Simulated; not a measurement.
Cu3Pd:

```
CELL_PARAMETERS angstrom
3.69000 0.00000 0.00000
0.00000 3.69000 0.00000
0.00000 0.00000 3.69000
ATOMIC_POSITIONS crystal
Pd 0.00000 0.00000 0.00000
Cu 0.50000 0.50000 0.00000
Cu 0.50000 0.00000 0.50000
Cu 0.00000 0.50000 0.50000
```

- Program: an electronic-structure code
- Task: relaxation of cell and atoms
- Functional: PBEsol
- Dispersion: D3(BJ)-ATM
- Potentials or basis: built-in PAW
- Cutoff: 420 eV (not typed: the program's choice for these potentials)
- k mesh: 7 × 7 × 7
- Occupations: fermi-dirac, width 0.05 eV
- Spin: no spin polarisation

At the start: volume 12.56 Å³/atom.

**Question.** How do energy, volume and symmetry change on relaxing?

**Answer.** It ends after 5 steps and the volume is 11.87 Å³/atom (-5.5 %); space group Pm-3m (No. 221, to 0.05 Å).

Step by step:
```tsv
step	energy change (eV)	largest force (eV/Å)	volume (Å³)
1	0.0000	0.0000	50.24
2	-0.0833	0.0000	48.07
3	-0.0878	0.0000	47.43
4	-0.0878	0.0000	47.50
5	-0.0858	0.0000	47.50
```

Final structure:
```xyz
4
Lattice="3.6215 0.0000 0.0000 0.0000 3.6215 0.0000 0.0000 0.0000 3.6215" Properties=species:S:1:pos:R:3 pbc="T T T"
Pd    0.0000    0.0000    0.0000
Cu    1.8108    1.8108    0.0000
Cu    1.8108    0.0000    1.8108
Cu    0.0000    1.8108    1.8108
```

Caveat: the plane-wave basis is chosen anew once the cell has moved, so the energies of steps on either side of that aren't comparable; pairwise dispersion overbinds metals, which lowers pressure and volume; the PAW data sets come from PBE, with cores solved anew for the run's functional, which leaves a small shift of forces and pressure.

Time and hardware: the run behind this (4 atoms in its input) took 8.9 s on 2 threads of AMD EPYC 7R13 (Zen 3), with a peak memory of 0.41 GiB. Command: `dft run input.yaml --threads 2 --pin off --max-ram 5632MiB --backend cpu --events-out ev --progress --plain --runs-dir out`. The host was shared, so the time is rough. The program was a development build.
